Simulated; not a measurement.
# One input on several machines: PBE, all-electron LAPW, a 2×2×3 supercell of Mg2NF (I4_1/amd), atoms displaced at random by about 0.04 Å along each cell vector

All times were clocked for whole runs of the program, start-up included, one run at a time with no other job on the machine: a node with four NVIDIA GB300 Max-Q cards and 144 Grace (Neoverse V2) cores; a node with four NVIDIA GB200 cards and 144 Grace (Neoverse V2) cores; an Intel Xeon 6975P-C node (Granite Rapids, 96 cores, 192 hardware threads, 360 GiB). Times and memory are rounded to two significant figures, and ratios are formed from the unrounded values. A row is a single run, so small differences between rows aren't established. System services beside the runs took up to 5 cores (rounded up). Runs with a thread on every core shared the cores with them. Precision is the program's default, which can work at lower precision in parts of a run. Card memory is the largest of readings taken every 0.4 s, so short peaks can be missed, and it isn't given for runs under about 3 s. It shows what a run took, which needn't be the least that it can run in: the program holds more work at once where threads and free memory allow.

Commands are shown without the flags for output files and display.

* atoms: 96
* electrons in bands: 864
* cell volume: 1052 Å³
* cutoff (chosen by the program): 446.4 eV
* k mesh: 3×3×3
* k points solved: 14
* symmetry operations used (translations within a supercell counted): 1
* plane waves at Γ: 22535
* dense FFT grid: 72×90×90
* bands at the start: 528
* spin: none
* first density: superposed atoms

Input:

```yaml
crystal:
  lattice:
    - [-4.174604, 4.174604, 10.060726]
    - [4.174604, -4.174604, 10.060726]
    - [6.261906, 6.261906, -15.091089]
  atoms:
    - { symbol: Mg, position: [0.104149, 0.110971, 0.001823] }
    - { symbol: Mg, position: [0.478625, 0.229420, 0.164261] }
    - { symbol: Mg, position: [0.273619, 0.023624, 0.168079] }
    # ... 92 more atoms, left out here ...
    - { symbol: F, position: [0.626993, 0.875680, 0.833416] }
kpoints:
  mp_grid: { grid: [3, 3, 3] }
hamiltonian:
  xc: pbe
  pseudopotentials: { kind: all_electron, lapw: {} }
scf:
  occupations: { method: fixed }
output: { eigenvalues: true }
```

```csv
machine share,command,wall time,SCF clock,outside it,CPU time,SCF iterations,threads,the cards share,host memory (GiB),fullest card (GiB),remarks
1 × GB200,dft run input.yaml --backend cuda --devices 1,110 s,110 s,2.2 s,17 min,13,144,,13,110,card 108 of 185 GiB; band table 7.1 s; slots 14→13
2 × GB200,dft run input.yaml --backend cuda --devices 2,62 s,59 s,2.9 s,14 min,13,2×72,k points,18,100,band table 3.6 s
2 × GB300,dft run input.yaml --backend cuda --devices 2,2.3 min,2.2 min,2.8 s,23 min,13,2×72,k points,19,100,band table 25 s
4 × GB200,dft run input.yaml --backend cuda --devices 4,42 s,37 s,5.0 s,9.9 min,13,4×36,k points,19,62,band table 2.0 s
"96 threads, Xeon 6975P-C",dft run input.yaml --backend cpu,6.1 min,6.1 min,0.83 s,8.6 h,13,96,,81,,band table 20 s
```

The SCF clock is the program's own. It runs from the start of the first SCF loop to the final result and holds forces, stress, later SCFs and response steps. Outside it lie start-up, exit and the set-up ahead of the first loop, which depends on the cell and the method.

LAPW's cutoff and plane waves are those at the start; the program can enlarge the basis.

«slots a→b»: to fit the memory the program cut the eigensolver solves (one k point and spin each) that it holds at once from a to b, which trades time for memory. «band table a s»: behind the SCF the program solved its bands further for a band table, asked for or not, which took a s of the SCF clock (told where that is 5 % of it or more). «card a of b GiB» or «host a of b GiB»: the run took three quarters or more of a card's memory (or the program reckoned to fill 85 % of what was free), or 60 % or more of the host memory that it had. The program fits its work to the free memory, so such a run may be limited by memory even where its log doesn't say so. Rows whose remarks tell of memory aren't like for like with rows without. Threads written as a×b are a pools of b host workers, as the log lists them; the log's own count of threads can differ.

The machines don't compute alike at the default precision: the logs show emulated matrix products on GB200 and GB300, and some doubles held as pairs of floats on GB300.

The runs on cards also kept host threads busy (see the CPU time), so differences between cards can come from their hosts too.

Among these rows the slowest by wall time (96 threads, Xeon 6975P-C) takes 8.7 times as long as the fastest (4 × GB200).

The gap on the SCF clock between 2 × GB300 and 2 × GB200 (2.2 min against 59 s) lies mostly in the eigensolver (110 s against 48 s). Its cause wasn't traced.

Problem. How long does the same input take on 4 × GB300 (dft run input.yaml --backend cuda --devices 4)?

Solution. 85 s, in 13 SCF iterations, 2.0 times the time on 4 × GB200; peak host memory 20 GiB, 62 GiB on the fullest card. Of the wall time 80 s is on the SCF clock and 4.8 s outside. On the SCF clock alone it is 2.2 times that on 4 × GB200 (80 s against 37 s). The cards share k points, with 4 pools of 36 host workers by the log's list (its own count of threads can differ). Remarks: band table 15 s. The gap on the SCF clock between 4 × GB300 and 4 × GB200 (80 s against 37 s) lies mostly in the eigensolver (66 s against 28 s). Its cause wasn't traced.
